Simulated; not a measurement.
Computed with DFT, PBE, PAW with the program's default frozen-core files, scalar-relativistic.

Fixed geometries (conventional cell, sites, source; prototypes and MP cells may be hypothetical) and settings:

AgSbTe2: P4/mmm, a = 4.29 Å, b = 4.29 Å, c = 6.07 Å, α = 90.00°, β = 90.00°, γ = 90.00°; Ag 1c (0.500 0.500 0.000), Sb 1b (0.000 0.000 0.500), Te 1a (0.000 0.000 0.000), Te 1d (0.500 0.500 0.500); COD 4111783, measured; 8×8×6 k mesh, smearing 0.03 eV, no spin
ThTe: Pm-3m, a = 3.83 Å, b = 3.83 Å, c = 3.83 Å, α = 90.00°, β = 90.00°, γ = 90.00°; Th 1a (0.000 0.000 0.000), Te 1b (0.500 0.500 0.500); COD 9008792, reported; 11×11×11 k mesh, smearing 0.05 eV, no spin
CdTe: Cmcm, a = 6.13 Å, b = 6.19 Å, c = 6.09 Å, α = 90.00°, β = 90.00°, γ = 90.00°; Cd 4c (0.500 0.223 0.750), Te 4c (0.500 0.734 0.750); MP-relaxed cell mp-1066480; 9×9×6 k mesh, smearing 0.05 eV, no spin
BaTe: Pm-3m, a = 4.24 Å, b = 4.24 Å, c = 4.24 Å, α = 90.00°, β = 90.00°, γ = 90.00°; Ba 1a (0.000 0.000 0.000), Te 1b (0.500 0.500 0.500); CsCl type, relaxed by us; 9×9×9 k mesh, smearing 0.05 eV, no spin

Semilocal functionals give too small gaps and can close them; gaps under 0.4 eV may also close off the mesh.

No spin–orbit coupling, which matters for the heavy atoms here.

The table gives the Bader charge on Te.

| compound | charge | gap |
| --- | --- | --- |
| AgSbTe2 (P4/mmm, site d) | -0.27 e | none |
| ThTe (Pm-3m) | ? | none |
| CdTe (Cmcm) | ? | none |
| AgSbTe2 (P4/mmm, site a) | -0.29 e | none |
| BaTe (Pm-3m) | -1.33 e | 0.86 eV |

**Question.** Give the missing entry: row "CdTe (Cmcm)", column "charge".

**Answer.** -0.55 e.

**Question.** What belongs in the row "ThTe (Pm-3m)", column "charge"?

**Answer.** -1.11 e.

Cost: 4 timed runs behind this (inputs of 2 to 4 atoms) took 15 to 51 s of wall time each, on one thread of Arm Neoverse V1 (where recorded). Some hosts were shared, so the times are rough. The program was a development build.
